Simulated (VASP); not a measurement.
# MoTe₂: 2 changes to a working input (energy to pull the layers apart)

MoTe₂, P6_3/mmc (no. 194), 6 atoms in the cell. vdW-DF-cx; PAW potentials Te, Mo_sv (PBE set).

This input works:

INCAR:
```
SYSTEM = Te2Mo
PREC = Accurate
ENCUT = 520
EDIFF = 1E-7
ISMEAR = 0
SIGMA = 0.02
LREAL = .False.
LASPH = .True.
GGA_COMPAT = .False.
ALGO = Normal
NELM = 150
ISIF = 2
LWAVE = .False.
LCHARG = .False.
GGA = CX
LUSE_VDW = .True.
AGGAC = 0.0
KPAR = 4
```

KPOINTS.step1:
```
Automatic mesh
0
Gamma
  6 6 2
  0 0 0
```

KPOINTS.step2:
```
Automatic mesh
0
Gamma
  6 6 1
  0 0 0
```

POSCAR.step1:
```
Te2Mo
1.0
    3.5182000000      0.0000000000      0.0000000000
   -1.7591000000      3.0468505756      0.0000000000
    0.0000000000      0.0000000000     13.9736000000
Te Mo
4 2
Direct
    0.6666666670      0.3333333330      0.3790000000
    0.3333333330      0.6666666670      0.8790000000
    0.6666666670      0.3333333330      0.1210000000
    0.3333333330      0.6666666670      0.6210000000
    0.6666666670      0.3333333330      0.7500000000
    0.3333333330      0.6666666670      0.2500000000
```

POSCAR.step2:
```
Te2Mo
1.0
    3.5182000000      0.0000000000      0.0000000000
   -1.7591000000      3.0468505756      0.0000000000
    0.0000000000      0.0000000000     29.9736000000
Te Mo
4 2
Direct
    0.6666666670      0.3333333330      0.1766886330
    0.3333333330      0.6666666670      0.6766886330
    0.6666666670      0.3333333330      0.0564098270
    0.3333333330      0.6666666670      0.5564098270
    0.6666666670      0.3333333330      0.6165492300
    0.3333333330      0.6666666670      0.1165492300
```

Commands (each step's output is kept before the next begins):
```
cat potpaw_PBE.64/Te/POTCAR potpaw_PBE.64/Mo_sv/POTCAR > POTCAR
cp KPOINTS.step1 KPOINTS
cp POSCAR.step1 POSCAR
mpirun -np 4 vasp_std > vasp.out
rm WAVECAR CHG
cp KPOINTS.step2 KPOINTS
cp POSCAR.step2 POSCAR
mpirun -np 4 vasp_std > vasp.out
```

Change A:

```
(all steps)
- AGGAC = 0.0
+ AGGAC = 1.0
```

Change B:

```
(all steps)
- ENCUT = 520
+ ENCUT = 150
```

How does each of the changed runs end?

## Answer

- A: The run ends normally, but its results are wrong: stress along the normal -6.675 in place of 0.676 GPa; separation energy at the given spacing 49.53 in place of 25.89 meV/Å². Semilocal correlation left on beside the nonlocal term.
- B: The run ends normally, but its results are wrong: stress along the normal -109.818 in place of 0.676 GPa; separation energy at the given spacing 26.20 in place of 25.89 meV/Å². Cutoff far too low.

The van der Waals functional takes its semilocal correlation from the LDA. With AGGAC = 1 the GGA's correlation is counted too.

The working inputs serve as the yardstick here. Their own meshes and cutoffs needn't be converged.

Run times: 4 timed runs behind this (inputs of 6 atoms) took 62 s to 2.4 h of wall time each, on 4 MPI ranks of Intel Xeon 6975P-C (Granite Rapids). For example: vdW-DF-cx relaxation, 2.4 h. The hosts were shared with other jobs.
